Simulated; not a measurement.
YB2, DFT, PBEsol, all-electron LAPW, scalar-relativistic, run on 1 thread of Intel(R) Xeon(R) 6975P-C (Granite Rapids) on a shared host.

The geometry is COD entry 1510853, unchecked; take it as a test cell. The listed cell was then made from it by scaling, straining or moving an atom.

Command: `dft run input.yaml --threads 1 --pin off --max-ram 4096MiB --backend cpu --events-out ev --progress --plain --runs-dir out`

```yaml
crystal:
  lattice:
    - [3.2711575116, 0.0, 0.0]
    - [-1.6355787559, 2.8329055049, 0.0]
    - [0.0, 0.0, 3.8465]
  atoms:
    - { symbol: "Y", position: [0.0, 0.0, 0.0] }
    - { symbol: B, position: [0.3333333333, 0.6666666667, 0.5] }
    - { symbol: B, position: [0.6666666667, 0.3333333333, 0.5] }
kpoints:
  mp_grid: { grid: [11, 11, 9] }
  band_path:
    path:
      - [0.0, 0.0, 0.0]
      - [0.5, 0.0, 0.0]
      - [0.3333333333, 0.3333333333, 0.0]
      - [0.0, 0.0, 0.0]
      - [0.0, 0.0, 0.5]
      - [0.5, 0.0, 0.5]
      - [0.3333333333, 0.3333333333, 0.5]
      - [0.0, 0.0, 0.5]
      - [0.5, 0.0, 0.5]
    npoints: 5
scf:
  occupations: { method: fermi_dirac, width: 0.03 }
hamiltonian:
  xc: pbesol
  pseudopotentials: { kind: all_electron, lapw: { basis_error: 0.001 } }
output:
  forces: true
  stress: true
  eigenvalues: true
```

**Question.** How large is the problem that the program sets up?

**Answer.** 80 irreducible k-points, 353 plane waves at Γ, 24 bands.

**Question.** About how long does it take, and how much memory does it use?

**Answer.** 8.8 s of wall time for 9 SCF iterations, with a peak of 0.37 GiB. Times on shared machines scatter by tens of per cent.
